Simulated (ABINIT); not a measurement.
As in ABINIT: the effect of target pressure

Crystal: As.

```
As
1.0
     1.88080    1.08588    3.51406
    -1.88080    1.08588    3.51406
     0.00000   -2.17176    3.51406
As
2
Cartesian
  0.0000 0.0000 2.3825
  0.0000 0.0000 8.1597
```

Alike in all runs:

```yaml
Program: ABINIT 10.8.3 (patched build)
Task: relaxation of cell and atoms
Functional: PBE
Potentials_or_basis: JTH PAW PBE v2.0
Cutoff: 408 eV
k_mesh: 9 × 9 × 9
Occupations: fermi-dirac, width 0.05 eV
Spin: no spin polarisation
```

Each run relaxes the cell or the atoms first.

```csv
target pressure,relaxed volume (Å³/atom)
0 GPa,22.61
5 GPa,20.39
10 GPa,19.10
20 GPa,?
30 GPa,16.27
```

Task: What does the run with target pressure 20 GPa give?

Result: Relaxed volume 17.46 Å³/atom.

Worked out: In Murnaghan's law V^(-B') rises as a straight line in P. The other rows fit best with B' = 4.7, V0 = 22.62 Å³/atom and B0 = 38 GPa, which gives 17.36 Å³/atom at 20 GPa, against the run's 17.46.

Caveats: the volume moved by over 15 % (some runs).

Cost: 5 timed runs behind this (PBE cell relaxation; inputs of 2 atoms) took 6.1 to 8 min of wall time each (median 6.6 min), on one thread of Intel Xeon 6975P-C (Granite Rapids). Launch command: `abinit run.abi > log 2>&1`. The hosts were shared with other jobs, which can slow a run.
